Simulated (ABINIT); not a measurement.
The system is ZrSnTe.

```
Te Sn Zr
1.0
     4.09708    0.00000    0.00000
     0.00000    4.09708    0.00000
     0.00000    0.00000    8.78584
Te Sn Zr
2 2 2
Direct
  0.00000 0.50000 0.38059
  0.50000 0.00000 0.61941
  0.50000 0.50000 0.00000
  0.00000 0.00000 0.00000
  0.00000 0.50000 0.73643
  0.50000 0.00000 0.26357
```

The cell comes from a database or a generator and needn't be the stable form of this composition.

| Property | Result |
| --- | --- |
| Program | ABINIT 10.8.3 (patched build) |
| Task | single point |
| Functional | PBEsol |
| Potentials or basis | JTH PAW PBE v2.0 |
| Cutoff | 599 eV |
| k mesh | 7 × 7 × 3 |
| Occupations | fermi-dirac, width 0.05 eV |
| Spin | no spin polarisation |

On this cell: pressure -3.2 GPa; largest force 0.070 eV/Å; band gap on the k mesh 0.06 eV, indirect (least direct gap 0.41 eV).

The same run follows on a disturbed copy (atoms moved at random, drawn with an rms of 0.05 Å):

```xyz
6
Lattice="4.0971 0.0000 0.0000 0.0000 4.0971 0.0000 0.0000 0.0000 8.7858" Properties=species:S:1:pos:R:3 pbc="T T T"
Te    0.0518    2.0204    3.3402
Te    2.0644    0.0023    5.4633
Sn    2.0504    2.0631   -0.0074
Sn    0.0475    0.0179    0.0225
Zr   -0.0424    2.0292    6.4278
Zr    2.0384    0.0530    2.3640
```

Task: What does the disturbed cell give?

Result: The energy moves by +11.1 meV/atom; pressure -3.1 GPa; largest force 0.656 eV/Å; band gap on the k mesh none (metal or under the smearing width).

Forces on the atoms (eV/Å):
```
Te  -0.290  0.321  0.206
Te  -0.127 -0.118 -0.247
Sn   0.200  0.090  0.044
Sn  -0.397 -0.067 -0.090
Zr   0.293  0.136  0.532
Zr   0.320 -0.362 -0.444
```

Stress tensor (GPa, compression positive):
```
-2.78 -0.10 -0.01
-0.10 -2.88 -0.13
-0.01 -0.13 -3.50
```

Caveats: the PAW data sets were made with another functional, which shifts forces and pressure a little; spin-orbit coupling is left out, which moves the levels of the heavy elements (some runs); an odd mesh through Γ misses points on the zone boundary, where band edges often lie (some runs).

Of two timed runs behind this (PBEsol single point; inputs of 6 atoms), the shorter needed 55 s of wall time and the longer 3 min, on 4 MPI ranks of Arm Neoverse V2. Launch command: `mpirun --bind-to none -np 4 abinit run.abi > log 2>&1`. The hosts were shared with other jobs.
